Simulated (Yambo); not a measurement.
Here is a Yambo 5.3.0 calculation.

File bse2.in:

```
optics
bse
bss
rim_cut
em1s
RandQpts= 1000000
RandGvec= 50 RL
Chimod= "HARTREE"
% BndsRnXs
 1 | 43 |
%
NGsBlkXs= 5 Ry
% LongDrXs
 1 | 0 | 0 |
%
BSKmod= "SEX"
BSEmod= "retarded"
BSSmod= "d"
% BSEQptR
 1 | 1 |
%
% BSEBands
 17 | 20 |
%
BSENGexx= 20 Ry
BSENGBlk= 5 Ry
% BEnRange
 0 | 20 | eV
%
% BDmRange
 0.1 | 0.1 | eV
%
BEnSteps= 200
% BLongDir
 1 | 0 | 0 |
%
BSEprop= "abs"
WRbsWF
% KfnQP_E
 1.52 | 1.0 | 1.0 |
%
```

The input scf.in:

```
&CONTROL
  calculation = 'scf'
  prefix = 'pwscf'
  outdir = './tmp'
  pseudo_dir = './pseudo'
/
&SYSTEM
  ibrav = 0
  nat = 2
  ntyp = 2
  ecutwfc = 86
  nbnd = 26
  occupations = 'smearing'
  smearing = 'fd'
  degauss = 0.00367493
  force_symmorphic = .true.
/
&ELECTRONS
  conv_thr = 4d-10
  electron_maxstep = 120
  mixing_beta = 0.5
/
ATOMIC_SPECIES
Se    78.9710 Se.upf
Zn    65.3800 Zn.upf
CELL_PARAMETERS angstrom
   0.0000000000    2.8338000000    2.8338000000
   2.8338000000    0.0000000000    2.8338000000
   2.8338000000    2.8338000000    0.0000000000
ATOMIC_POSITIONS crystal
Se     0.7500000000    0.7500000000    0.7500000000
Zn     0.0000000000    0.0000000000    0.0000000000
K_POINTS automatic
8 8 8 0 0 0
```

The input nscf.in:

```
&CONTROL
  calculation = 'nscf'
  prefix = 'pwscf'
  outdir = './tmp'
  pseudo_dir = './pseudo'
/
&SYSTEM
  ibrav = 0
  nat = 2
  ntyp = 2
  ecutwfc = 86
  nbnd = 168
  occupations = 'fixed'
  force_symmorphic = .true.
/
&ELECTRONS
  conv_thr = 1d-08
  diago_full_acc = .true.
  diago_thr_init = 1d-06
/
ATOMIC_SPECIES
Se    78.9710 Se.upf
Zn    65.3800 Zn.upf
CELL_PARAMETERS angstrom
   0.0000000000    2.8338000000    2.8338000000
   2.8338000000    0.0000000000    2.8338000000
   2.8338000000    2.8338000000    0.0000000000
ATOMIC_POSITIONS crystal
Se     0.7500000000    0.7500000000    0.7500000000
Zn     0.0000000000    0.0000000000    0.0000000000
K_POINTS automatic
4 4 4 0 0 0
```

Potentials or basis: PseudoDojo 0.4.1 SR PBEsol standard.

The run is started by

```console
$ OMP_NUM_THREADS=1 pw.x -in scf.in > scf.out
$ OMP_NUM_THREADS=1 pw.x -in nscf.in > nscf.out
$ cd tmp/pwscf.save; p2y; mv SAVE ../..; cd ../..
$ OMP_NUM_THREADS=1 yambo
$ mkdir -p bse2; ln -s $PWD/g0w00/ndb.RIM bse2/
$ OMP_NUM_THREADS=1 yambo -F bse2.in -J bse2 -C bse2_out
$ OMP_NUM_THREADS=1 ypp -J bse2 -C bse2_out -e s -b 1
```

Task: What does it give for the exciton binding energy?

Result: 0.16 eV.

Task: What does it give for the lowest exciton energy?

Result: 2.53 eV.

Task: Estimate the band gap on the k mesh, mean-field level.

Result: 1.17 eV, direct.

Excitons:
| energy (eV) | strength (relative to the strongest) |
| --- | --- |
| 2.530 | 0.14 |
| 2.531 | 0.74 |
| 4.366 | 0.79 |
| 4.373 | 0.075 |
| 4.374 | 0.96 |
| 4.470 | 5.4e-06 |
| 4.471 | 9.5e-07 |
| 4.471 | 2.7e-08 |
| 4.493 | 4e-06 |
| 4.493 | 3.1e-07 |
| 4.524 | 6.6e-10 |
| 4.524 | 2.9e-09 |

Caveat: the k mesh is coarse (spacing up to 0.48 Å⁻¹), so the values aren't converged; the scissor is the correction of the direct gap in an earlier G0W0 run on the same states; exciton energies and binding change strongly with the k mesh and aren't converged on this one; spectra need much finer meshes, so this one isn't converged. A k mesh can miss the band edges.

Run time: the Yambo run behind this (2 atoms in its input) needed 39 s on one thread of Arm Neoverse V2. The host was shared, so the time is rough. The ground-state run before it isn't counted.
